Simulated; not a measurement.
**Lattice energy of solid C6H4BClO2**

Level of theory: DFT PBE+D3(BJ), scalar-relativistic, plane waves, PAW.

Settings: cutoff 420 eV, Γ-centred mesh 4×4×4 on the computed 28-atom cell, Gaussian smearing of 0.02 eV; no spin polarisation.

The relaxed primitive cell holds 2 C6H4BClO2 (symmetry kept; residual pressure 0.00 GPa). Each molecule is also computed alone in a box with 9 Å or more between images, first as cut from the crystal, then relaxed.

```yaml
crystal:
  lattice:
    - [5.26954, -4.92609, -0.01852]
    - [5.26954, 4.92609, -0.01852]
    - [-3.44843, 0.00000, 6.27560]
  atoms:
    - { symbol: B, position: [0.72601, 0.27399, 0.75000] }
    - { symbol: B, position: [0.27399, 0.72601, 0.25000] }
    - { symbol: H, position: [0.14194, 0.34799, 0.69505] }
    - { symbol: H, position: [0.65201, 0.85806, 0.80495] }
    - { symbol: H, position: [0.85806, 0.65201, 0.30495] }
    - { symbol: H, position: [0.34799, 0.14194, 0.19505] }
    - { symbol: H, position: [0.05361, 0.69449, 0.72318] }
    - { symbol: H, position: [0.30551, 0.94639, 0.77682] }
    - { symbol: H, position: [0.94639, 0.30551, 0.27682] }
    - { symbol: H, position: [0.69449, 0.05361, 0.22318] }
    - { symbol: C, position: [0.44449, 0.41375, 0.73392] }
    - { symbol: C, position: [0.58625, 0.55551, 0.76608] }
    - { symbol: C, position: [0.55551, 0.58625, 0.26608] }
    - { symbol: C, position: [0.41375, 0.44449, 0.23392] }
    - { symbol: C, position: [0.25135, 0.45840, 0.71831] }
    - { symbol: C, position: [0.54160, 0.74865, 0.78169] }
    - { symbol: C, position: [0.74865, 0.54160, 0.28169] }
    - { symbol: C, position: [0.45840, 0.25135, 0.21831] }
    - { symbol: C, position: [0.20441, 0.65417, 0.73504] }
    - { symbol: C, position: [0.34583, 0.79559, 0.76496] }
    - { symbol: C, position: [0.79559, 0.34583, 0.26496] }
    - { symbol: C, position: [0.65417, 0.20441, 0.23504] }
    - { symbol: Cl, position: [0.90316, 0.09684, 0.75000] }
    - { symbol: Cl, position: [0.09684, 0.90316, 0.25000] }
    - { symbol: O, position: [0.53059, 0.23412, 0.72251] }
    - { symbol: O, position: [0.76588, 0.46941, 0.77749] }
    - { symbol: O, position: [0.46941, 0.76588, 0.27749] }
    - { symbol: O, position: [0.23412, 0.53059, 0.22251] }
```

Question: How strongly is the crystal bound?

Answer: -0.745 eV (-71.9 kJ/mol) a molecule against the relaxed free molecules, without zero-point or thermal terms. Free molecules keep the site symmetry that they have in the crystal, and one conformer stands for all of a formula. The molecules are strained by 0.002 eV each in the crystal, which takes 162.6 Å³ a molecule. The gap on the mesh is 3.63 eV in the crystal and 4.45 eV between the free molecule's highest filled and lowest empty level.

The start is a cell measured at 120 K (doi:10.1039/b010025k), with 162.16 Å³ a molecule; a static calculation leaves out thermal expansion, so the difference isn't the functional's error alone.

Cost: 3 runs of about 11 core-minutes in all, on Intel Xeon Processor @ 2.50GHz (Skylake/Cascade Lake) (shared hosts).